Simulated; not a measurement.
An 8-atom cell of PNF2 started from a crystallographic database, relaxed with r2SCAN+rVV10. It is orthorhombic, Cmc2_1 (No. 36); a = 8.370 Å, b = 5.141 Å, c = 4.907 Å in the conventional setting, 13.20 Å³ an atom. P has 2 F at 1.54 Å and 2 N at 1.55 Å; N has 2 P at 1.55 Å; F has 1 P at 1.54 Å.

```
P N F
1.0
     4.18522   -2.57069    0.00000
     4.18522    2.57069    0.00000
     0.00000    0.00000    4.90717
P N F
2 2 4
Direct
  0.85598 0.14402 0.00332
  0.14402 0.85598 0.50332
  0.09986 0.90014 0.18988
  0.90014 0.09986 0.68988
  0.81192 0.46797 0.07290
  0.18808 0.53203 0.57290
  0.53203 0.18808 0.07290
  0.46797 0.81192 0.57290
```

3 runs of the program on this cell differ in the functional (and in the settings that go with it). Levels are in eV from each run's valence top; v1 is the last filled band, c1 the first empty one.

Run A, mean stress +0.6 GPa (compression positive):

| point | v4 | v3 | v2 | v1 | c1 | c2 |
| --- | --- | --- | --- | --- | --- | --- |
| Γ | -2.10 | -1.69 | -0.11 | 0.00 | 7.66 | 8.18 |
| Y | -2.23 | -1.83 | -0.03 | -0.01 | 7.92 | 9.68 |
| F₀ | -2.34 | -1.64 | -0.10 | -0.01 | 7.92 | 9.66 |
| Z | -1.20 | -1.20 | -0.95 | -0.95 | 9.13 | 9.13 |
| B₀ | -1.27 | -1.27 | -0.96 | -0.96 | 9.39 | 9.39 |
| T | -1.24 | -1.24 | -1.00 | -1.00 | 9.29 | 9.29 |

Run B, mean stress +0.5 GPa (compression positive):

| point | v4 | v3 | v2 | v1 | c1 | c2 |
| --- | --- | --- | --- | --- | --- | --- |
| Γ | -2.11 | -1.70 | -0.12 | 0.00 | 8.43 | 8.96 |
| Y | -2.24 | -1.85 | -0.03 | -0.01 | 8.70 | 10.46 |
| F₀ | -2.35 | -1.65 | -0.10 | -0.01 | 8.70 | 10.44 |
| Z | -1.21 | -1.21 | -0.96 | -0.96 | 9.91 | 9.91 |
| B₀ | -1.28 | -1.28 | -0.97 | -0.97 | 10.17 | 10.17 |
| T | -1.24 | -1.24 | -1.01 | -1.01 | 10.08 | 10.08 |

Run C, mean stress +0.7 GPa (compression positive):

| point | v4 | v3 | v2 | v1 | c1 | c2 |
| --- | --- | --- | --- | --- | --- | --- |
| Γ | -2.01 | -1.60 | -0.12 | 0.00 | 6.62 | 7.17 |
| Y | -2.14 | -1.70 | -0.04 | -0.01 | 6.92 | 8.52 |
| F₀ | -2.24 | -1.52 | -0.10 | -0.02 | 6.92 | 8.55 |
| Z | -1.14 | -1.14 | -0.90 | -0.90 | 8.08 | 8.08 |
| B₀ | -1.20 | -1.20 | -0.90 | -0.90 | 8.32 | 8.32 |
| T | -1.17 | -1.17 | -0.93 | -0.93 | 8.23 | 8.23 |

Problem. Match the runs to r2SCAN, HSE06, PBE0.

Solution. A is HSE06, B is PBE0, C is r2SCAN. In order of the gap: r2SCAN 6.62, HSE06 7.66, PBE0 8.43 eV.

No spin polarisation and no zero-point or thermal motion.

The stress of a hybrid is loosely converged in these runs.

The meshes of the hybrids are coarse, so their gaps aren't converged to the digits shown.

Timing: 6 timed runs behind this (inputs of 8 atoms) needed 12 s to 3 min of wall time each (median 31 s), on 2 threads of AMD EPYC 7R13 (Zen 3), plus one NVIDIA H100 GPU for 2 of the runs. Of these: PBE band structure, 12 s on 2 threads; r2SCAN single point, 13 s on 2 threads; PBE0 single point, 30 s on one NVIDIA H100 GPU, with 2 threads; HSE06 single point, 33 s on one NVIDIA H100 GPU, with 2 threads; r2SCAN+rVV10 relaxation, 3 min on 2 threads. Launch command of the longest: `dft run input.yaml --threads 2 --pin off --max-ram 29491MiB --backend cpu --events-out ev --progress --plain --runs-dir out`. This isn't a like-for-like benchmark. The hosts were shared with other jobs. The program was a development build.
